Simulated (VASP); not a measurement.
HfRu:

```xyz
2
Lattice="3.2699 0.0000 0.0000 0.0000 3.2699 0.0000 0.0000 0.0000 3.2699" Properties=species:S:1:pos:R:3 pbc="T T T"
Ru    1.6349    1.6349    1.6349
Hf    0.0000    0.0000    0.0000
```

```yaml
Program: VASP 6.6.1
Task: relaxation of cell and atoms
Functional: r2SCAN
Potentials_or_basis: VASP PAW PBE potentials, release 64 (Ru_pv, Hf_pv)
Cutoff: 600 eV
k_mesh: 6 × 6 × 6
Occupations: fermi-dirac, width 0.0578 eV
Spin: no spin polarisation
```

At the start: pressure -7.3 GPa; volume 17.48 Å³/atom.

Question: How do energy, volume and symmetry change on relaxing?

Answer: Over 4 steps the energy falls by 15.1 meV/atom and the volume is 16.83 Å³/atom (-3.7 %); space group Pm-3m (No. 221, to 0.05 Å).

Step by step:
```
step  energy change (eV)  largest force (eV/Å)  pressure (GPa)  volume (Å³)
   1              0.0000                0.0000           -7.28        34.96
   2              0.1141                0.0000           19.31        31.09
   3             -0.0301                0.0000           -0.20        33.70
   4             -0.0302                0.0000           -0.01        33.67
```

Final structure:
```
Ru Hf
1.0
     3.22898    0.00000    0.00000
     0.00000    3.22898    0.00000
     0.00000    0.00000    3.22898
Ru Hf
1 1
Direct
  0.50000 0.50000 0.50000
  0.00000 0.00000 0.00000
```

Caveat: the PAW data sets were made with another functional, which shifts forces and pressure a little.

Timing: the r2SCAN cell relaxation behind this (2 atoms in its input) took 1.9 min on one MPI rank of Intel Xeon Platinum 8488C (Sapphire Rapids). Command: `mpirun -np 1 vasp_std > vasp.out`. The host was shared with other jobs.
